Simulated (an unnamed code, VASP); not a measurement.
**TiSi in VASP and in the unnamed code**

Contents of INCAR:

```
SYSTEM = TiSi
PREC = Accurate ; ENCUT = 520
EDIFF = 1E-6 ; ISMEAR = -1
SIGMA = 0.05 ; LREAL = .FALSE.
LASPH = .TRUE. ; NELM = 80
ALGO = Normal ; ISIF = 2
LWAVE = .FALSE. ; LCHARG = .TRUE.
GGA = PS ; LELF = .TRUE.
LVHAR = .TRUE. ; NBANDS = 15
```

File KPOINTS:

```
regular mesh
0
G
  10 10 7
  0 0 0
```

POSCAR

```
TiSi
1.0
    1.8161780000     -2.1176240000      0.0000000000
    1.8161780000      2.1176240000      0.0000000000
    0.0000000000      0.0000000000      3.8039340000
Ti Si
1 1
Direct
    0.4995610000      0.5087900000     -0.0065090000
    0.0071510000      0.0041520000      0.4894810000
```

File input.yaml:

```yaml
crystal:
  lattice:
    - [1.816178, -2.117624, 0.0]
    - [1.816178, 2.117624, 0.0]
    - [0.0, 0.0, 3.803934]
  atoms:
    - { symbol: Ti, position: [0.499561, 0.50879, -0.006509] }
    - { symbol: Si, position: [0.007151, 0.004152, 0.489481] }
kpoints:
  mp_grid: { grid: [10, 10, 7] }
scf:
  occupations: { method: fermi_dirac, width: 0.05 }
hamiltonian:
  xc: pbesol
  pseudopotentials: { kind: all_electron, lapw: { basis_error: 0.001 } }
output:
  forces: true
  stress: true
  eigenvalues: true
  populations: true
```

Change from the starting cell: atoms moved at random, drawn with an rms of 0.05 Å.

Alike in both runs: task single point; functional PBEsol; k mesh 10 × 10 × 7; occupations fermi-dirac, width 0.05 eV; no spin polarisation.

|  | VASP | unnamed code |
| --- | --- | --- |
| version | VASP 6.6.1 | unnamed code |
| potentials or method | VASP PAW PBE potentials, release 64 (Ti_sv, Si) | all-electron LAPW, scalar-relativistic |
| plane-wave cutoff (eV) | 520 | see its input |

|  | VASP | unnamed code | unnamed code less VASP |
| --- | --- | --- | --- |
| gap on the k mesh at the Fermi level (eV) | none | none | - |
| pressure (GPa) | -4.2 | -4.3 | -0.06 |
| largest component of the traceless stress (GPa) | 0.55 | 0.49 | -0.062 |
| rms of the force components (eV/Å) | 0.075 | 0.075 | -0.0003 |

Atom by atom the forces differ by 0.000 eV/Å (rms over components). A gap of «none» marks a metal or a gap that the smearing closes. The unnamed code ran all-electron here, so the differences hold the error of VASP's frozen core and of both bases.

Caveats: the PAW data sets were made with another functional, which shifts forces and pressure a little (VASP).

Cost of the runs:

|  | VASP | unnamed code |
| --- | --- | --- |
| wall time | not given | 66 s |
| run on | 1 core | 1 thread |
| processor | Intel Xeon Platinum 8559C (Emerald Rapids) | Arm Neoverse V2 |
| launch command | `mpirun -np 1 vasp_std > vasp.out` | `dft run input.yaml --threads 1 --pin off --max-ram 3072MiB --backend cpu --events-out ev --progress --plain --runs-dir out` |

Each time is that of a single run on a host shared with other jobs, which can slow it. A time includes anything else that the run computed. The unnamed code was a development build.
